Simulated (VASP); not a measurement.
# Lu (Im-3m) in VASP: a series of runs, part 2 of 2

VASP 6.6.1. Earlier steps stand in the parts before.

### 5 Electric field gradients, revTPSS

Input file INCAR:

```
SYSTEM = Lu
PREC = Normal ; ENCUT = 520
EDIFF = 1E-8 ; ISMEAR = -5
SIGMA = 0.1 ; LREAL = .False.
LASPH = .True. ; NELM = 60
ALGO = Normal ; ISIF = 2
LWAVE = .False. ; LCHARG = .False.
METAGGA = RTPSS ; LMIXTAU = .True.
LEFG = .True.
```

Input file KPOINTS:

```
Automatic mesh
0
Gamma
  10 10 10
  0 0 0
```

Input file POSCAR:

```
Lu
1.0
   -1.9541071088      1.9541071088      1.9541071088
    1.9541071088     -1.9541071088      1.9541071088
    1.9541071088      1.9541071088     -1.9541071088
Lu
1
Direct
    0.0000000000      0.0000000000      0.0000000000
```

Potentials or basis: VASP PAW PBE potentials, release 64 (Lu_3), 4f in core.

Started as:

```bash
$ cat potpaw_PBE.64/Lu_3/POTCAR > POTCAR
$ mpirun -np 1 vasp_std > vasp.out
```

OUTCAR:

```text
SYSTEM = Lu
   PREC = Normal
   ENCUT = 520
   EDIFF = 1E-8
   ISMEAR = -5
   LREAL = .False.
   LASPH = .True.
   NELM = 60
   ISIF = 2
   METAGGA = RTPSS

 ion  position               nearest neighbor table
   1  0.000  0.000  0.000-

  LATTYP: Found a body centered cubic cell.
 ALAT       =     3.9082142176

  Lattice vectors:

 A1 = (  -1.9541071088,   1.9541071088,   1.9541071088)
 A2 = (   1.9541071088,  -1.9541071088,   1.9541071088)
 A3 = (   1.9541071088,   1.9541071088,  -1.9541071088)

Analysis of symmetry for initial positions (statically):
=====================================================================
 Subroutine PRICEL returns:
 Original cell was already a primitive cell.

 Routine SETGRP: Setting up the symmetry group for a
 body centered cubic supercell.

 Subroutine GETGRP returns: Found 48 space group operations
 (whereof 48 operations were pure point group operations)
 out of a pool of 48 trial point group operations.

The static configuration has the point symmetry O_h .

Analysis of symmetry for dynamics (positions and initial velocities):
=====================================================================
 Subroutine PRICEL returns:
 Original cell was already a primitive cell.

 Routine SETGRP: Setting up the symmetry group for a
 body centered cubic supercell.

 Subroutine GETGRP returns: Found 48 space group operations
 (whereof 48 operations were pure point group operations)
 out of a pool of 48 trial point group operations.

The dynamic configuration has the point symmetry O_h .

 Subroutine INISYM returns: Found 48 space group operations
 (whereof 48 operations are pure point group operations),
 and found     1 'primitive' translations

----------------------------------------------------------------------------------------

                                     Primitive cell

  volume of cell :      29.8473

  direct lattice vectors                    reciprocal lattice vectors
    -1.954107109  1.954107109  1.954107109     0.000000000  0.255871338  0.255871338
     1.954107109 -1.954107109  1.954107109     0.255871338  0.000000000  0.255871338
     1.954107109  1.954107109 -1.954107109     0.255871338  0.255871338  0.000000000

  length of vectors
     3.384612796  3.384612796  3.384612796     0.361856716  0.361856716  0.361856716

  position of ions in fractional coordinates (direct lattice)
     0.000000000  0.000000000  0.000000000

  ion indices of the primitive-cell ions
   primitive index   ion index
                 1           1

----------------------------------------------------------------------------------------

 KPOINTS: Automatic mesh

Automatic generation of k-mesh.
 Grid dimensions read from file:
 generate k-points for:   10   10   10

 Generating k-lattice:

  Cartesian coordinates                     Fractional coordinates (reciprocal lattice)
     0.000000000  0.025587134  0.025587134     0.100000000  0.000000000  0.000000000
[... 93 lines left out ...]
   PSTRESS=    0.0 pullay stress
   NELECT =       9.0000    total number of electrons
   NUPDOWN=      -1.0000    fix difference up-down
   EMIN   =  10.00;   EMAX   =-10.00  energy-range for DOS
   EFERMI =   0.00;   METHOD = LEGACY
   ISMEAR =    -5;   SIGMA  =   0.10  broadening in eV -4-tet -1-fermi 0-gaus
   EFERMI_NEDOS =   21; number of points for ismear=-14 and -15
   IALGO  =     38    algorithm
   IMIX   =      4    mixing-type and parameters
     AMIX     =   0.40;   BMIX     =  1.00
     AMIX_MAG =   1.60;   BMIX_MAG =  1.00
  volume/ion in A,a.u.               =      29.85       201.42
  Fermi-wavevector in a.u.,A,eV,Ry     =   1.097793  2.074529 16.397068  1.205150
  Thomas-Fermi vector in A             =   2.234160
   LORBIT       =      0    0 simple, 1 ext, 2 COOP (PROOUT), +10 PAW based schemes
   METAGGA = RTPSS    functional components
   LHFCALC =     F    Hartree Fock is set to
   AEXX    =    0.0000 exact exchange contribution
   IVDW    =     0    specifies the selected vdW correction
   LEPSILON=     F    determine dielectric tensor
   LRPA    =     F    only Hartree local field effects (RPA)
 non-spin polarized calculation
 Fermi weights with tetrahedron method with Bloechl corrections
  energy-cutoff  :      520.00
  volume of cell :       29.85
 maximum number of plane-waves:       818
   NGX = 13   NGY = 13   NGZ = 13

 number of electron       9.0000007 magnetization

 Free energy of the ion-electron system (eV)
  ---------------------------------------------------
  ext. energy  EPLUGINS =         0.00000000
  ---------------------------------------------------
  free energy    TOTEN  =        31.96277092 eV

  energy without entropy =       31.96277092  energy(sigma->0) =       31.96277092

 E-fermi :   2.7922     XC(G=0): -10.0669

 val. band max:        2.7759169263   @ k =   0.2000   0.2000   0.1000
 cond. band min:       2.7987484664   @ k =   0.3000   0.2000   0.1000
 fundamental gap:      0.0228315402
 Fermi energy:         2.7921769221

 k-point     1 :       0.0000    0.0000    0.0000
  band No.  band energies     occupation
      1     -24.2867      2.00000
      2     -24.2867      2.00000
      3     -24.2867      2.00000
      4      -3.3281      2.00000
      5       4.9357      0.00000
      6       4.9357      0.00000
      7       4.9357      0.00000
      8       7.1603      0.00000
[... 419 lines left out ...]
 k-point    40 :      -0.4000   -0.4000    0.2000
  band No.  band energies     occupation
      1     -24.6173      2.00000
      2     -24.6173      2.00000
      3     -24.4294      2.00000
      4       2.0289      2.00000
      5       2.0289      2.00000
      6       3.3861      0.00000
      7       7.1468      0.00000
      8       7.1468      0.00000

 [... further k-points ...]

------------------------ aborting loop because EDIFF is reached ----------------------------------------

  FORCE on cell =-STRESS in cart. coord.  units (eV):
  Direction    XX          YY          ZZ          XY          YZ          ZX
  --------------------------------------------------------------------------------------
  -------------------------------------------------------------------------------------
  Total       -0.2969558     -0.2969558     -0.2969558     -0.0000000      0.0000000     -0.0000000
  in kB      -15.9403280    -15.9403280    -15.9403280     -0.0000000      0.0000000     -0.0000000
  external PRESSURE =     -15.9403280 kB  Pullay stress =       0.0000000 kB

 VOLUME and BASIS-vectors are now :
 -----------------------------------------------------------------------------
  energy-cutoff  :      520.00
  volume of cell :       29.85
      direct lattice vectors                 reciprocal lattice vectors
    -1.954107109  1.954107109  1.954107109     0.000000000  0.255871338  0.255871338
     1.954107109 -1.954107109  1.954107109     0.255871338  0.000000000  0.255871338
     1.954107109  1.954107109 -1.954107109     0.255871338  0.255871338  0.000000000

 POSITION                                       TOTAL-FORCE (eV/Angst)
 -----------------------------------------------------------------------------------
      0.00000      0.00000      0.00000        -0.000000     -0.000000     -0.000000
 -----------------------------------------------------------------------------------
    total drift:                               -0.000000     -0.000000     -0.000000

  FREE ENERGIE OF THE ION-ELECTRON SYSTEM (eV)
  ---------------------------------------------------
  free  energy   TOTEN  =        31.9627709242 eV

  energy  without entropy=       31.9627709242  energy(sigma->0) =       31.96277092

 Electric field gradients (V/A^2)
---------------------------------------------------------------------
 ion       V_xx      V_yy      V_zz      V_xy      V_xz      V_yz
---------------------------------------------------------------------
   1      -0.000    -0.000     0.000     0.000     0.000     0.000
---------------------------------------------------------------------

 Electric field gradients after diagonalization (V/A^2)
 (convention: |V_zz| > |V_xx| > |V_yy|)
----------------------------------------------------------------------
 ion       V_xx      V_yy      V_zz     asymmetry (V_yy - V_xx)/ V_zz
----------------------------------------------------------------------
   1      -0.000    -0.000     0.000       0.004
----------------------------------------------------------------------

           NMR quadrupolar parameters

 Cq : quadrupolar parameter    Cq=e*Q*V_zz/h
 eta: asymmetry parameters     (V_yy - V_xx)/ V_zz
 Q  : nuclear electric quadrupole moment in mb (millibarn)
----------------------------------------------------------------------
 ion       Cq(MHz)       eta       Q (mb)
----------------------------------------------------------------------
   1       0.000       0.004       1.000
----------------------------------------------------------------------
```

Run time: 67 s. Hardware: 1 thread of Intel Xeon Platinum 8375C at 2.90GHz (Ice Lake), shared host; peak memory 0.13 GiB.

What came out:

* Free energy: 31.9628 eV
* Pressure: -1.6 GPa
* Band gap on the k mesh: none (metal or under the smearing width)

Levels at points of the mesh, in eV from the Fermi level:
| k point | band 1 | band 2 | band 3 | band 4 | band 5 | band 6 | band 7 | band 8 |
| --- | --- | --- | --- | --- | --- | --- | --- | --- |
| (0.00, 0.00, 0.00) | -27.08 | -27.08 | -27.08 | -6.12 | 2.14 | 2.14 | 2.14 | 4.37 |
| (0.50, 0.00, 0.00) | -27.53 | -27.23 | -27.08 | -2.51 | 0.36 | 0.41 | 4.13 | 5.11 |
| (0.50, 0.50, 0.50) | -27.40 | -27.40 | -27.40 | -1.46 | -1.46 | 5.52 | 5.52 | 5.52 |

Electric field gradients, principal values (V/Å²):
```csv
atom,Vxx,Vyy,Vzz
1 Lu,0.000,0.000,0.000
```

Caveat: the PAW data sets were made with another functional, which shifts forces and pressure a little; tetrahedron occupations give inexact forces and stress in metals. Spin-orbit coupling is left out, which matters for the levels of Lu.

### 6 Band structure, BLYP

Input file POSCAR:

```
Lu
3.3846
   -0.577352451929      0.577352451929      0.577352451929
    0.577352451929     -0.577352451929      0.577352451929
    0.577352451929      0.577352451929     -0.577352451929
Lu
1
Direct
    0.0000000000      0.0000000000      0.0000000000
```

Input file INCAR.step1:

```
SYSTEM = Lu
PREC = High
ENCUT = 520
EDIFF = 1E-7
ISMEAR = -1
SIGMA = 0.02
LREAL = .FALSE.
LASPH = .TRUE.
NELM = 60
ALGO = Normal
ISIF = 2
LWAVE = .FALSE.
LCHARG = .TRUE.
GGA = B5
ALDAX = 1.0
AGGAX = 1.0
AGGAC = 1.0
ALDAC = 0.0
NELECT = 26.0
```

Input file KPOINTS.step1:

```
regular mesh
0
G
  10 10 10
  0 0 0
```

Input file INCAR.step2:

```
SYSTEM = Lu
PREC = High
ENCUT = 520
EDIFF = 1E-7
ISMEAR = 0
SIGMA = 0.05
LREAL = .FALSE.
LASPH = .TRUE.
NELM = 60
ALGO = Normal
ISIF = 2
LWAVE = .FALSE.
LCHARG = .FALSE.
GGA = B5
ALDAX = 1.0
AGGAX = 1.0
AGGAC = 1.0
ALDAC = 0.0
NELECT = 26.0
ICHARG = 11
```

Input file KPOINTS.step2:

```
path GHNGPH,PN
15
line-mode
reciprocal
 0.0000000000  0.0000000000  0.0000000000  G
 0.5000000000 -0.5000000000  0.5000000000  H

 0.5000000000 -0.5000000000  0.5000000000  H
 0.0000000000  0.0000000000  0.5000000000  N

 0.0000000000  0.0000000000  0.5000000000  N
 0.0000000000  0.0000000000  0.0000000000  G

 0.0000000000  0.0000000000  0.0000000000  G
 0.2500000000  0.2500000000  0.2500000000  P

 0.2500000000  0.2500000000  0.2500000000  P
 0.5000000000 -0.5000000000  0.5000000000  H

 0.2500000000  0.2500000000  0.2500000000  P
 0.0000000000  0.0000000000  0.5000000000  N
```

Potentials or basis: VASP PAW PBE potentials, release 64 (Lu).

Started as:

```bash
$ cat potpaw_PBE.64/Lu/POTCAR > POTCAR
$ cp INCAR.step1 INCAR
$ cp KPOINTS.step1 KPOINTS
$ mpirun -np 1 vasp_std > vasp.out
$ cp INCAR.step2 INCAR
$ cp KPOINTS.step2 KPOINTS
$ mpirun -np 1 vasp_std > vasp.out
```

Wall time 55 s (1 thread of Intel Xeon Platinum 8488C (Sapphire Rapids), shared host); peak memory 0.15 GiB.

The run converged, but some of its settings lie outside the range that counts as converged, so its numbers aren't taken as properties of the crystal.

What came out:

| Property | Result |
| --- | --- |
| Band gap along the path | none (metal or under the smearing width) |

Caveat: the cell is charged against a uniform background, so pressure and absolute levels hang on convention; the log is that of the step along the path at fixed density, whose energy, stress, charges and moments have no meaning; the PAW data sets were made with another functional, which shifts forces and pressure a little; spin-orbit coupling is left out, which moves the levels of the heavy elements.

### 7 For comparison

An earlier run on the cell as given: functional PBE; potentials or basis VASP PAW PBE potentials, release 64 (Lu); cutoff 520 eV; k mesh 10 × 10 × 10; occupations fermi-dirac, width 0.05 eV; no spin polarisation.

- Pressure: -0.3 GPa
- Band gap on the k mesh: none (metal or under the smearing width)

### 8 Summary

```tsv
task	level	potentials or basis	spin	fixed moment (μB)	cell	cutoff (eV)	smearing	k mesh for the DOS	other keys	gap on the mesh (eV)	pressure (GPa)
density of states	revPBE	VASP PAW PBE potentials, release 64 (Lu)	off	-	cell strained at random at fixed volume	520	methfessel-paxton 0.1 eV	15 × 15 × 15	-	-	-
density of states	PBE	VASP PAW PBE potentials, release 64 (Lu_3), 4f in core	collinear, ferromagnetic start	0	cell strained at random at fixed volume	700	fermi-dirac 0.01 eV	-	ISMEAR = -1; SIGMA = 0.01; ENCUT = 700	-	0.0
electric field gradients	revTPSS	VASP PAW PBE potentials, release 64 (Lu_3), 4f in core	off	-	as given	520	tetrahedron	-	PREC = Normal; ISMEAR = -5; SIGMA = 0.1	none	-1.6
single point	PBE	VASP PAW PBE potentials, release 64 (Lu)	off	-	as given	520	fermi-dirac 0.05 eV	-	-	none	-0.3
```

Alike in all rows: k mesh 10 × 10 × 10.

Caveats: the PAW data sets were made with another functional, which shifts forces and pressure a little (some runs); tetrahedron occupations give inexact forces and stress in metals (some runs); spin-orbit coupling is left out, which moves the levels of the heavy elements (some runs); the total moment is fixed, so each spin has its own Fermi level (some runs).

Total energies depend on the potentials used, so only differences within one code and one set of settings carry meaning.
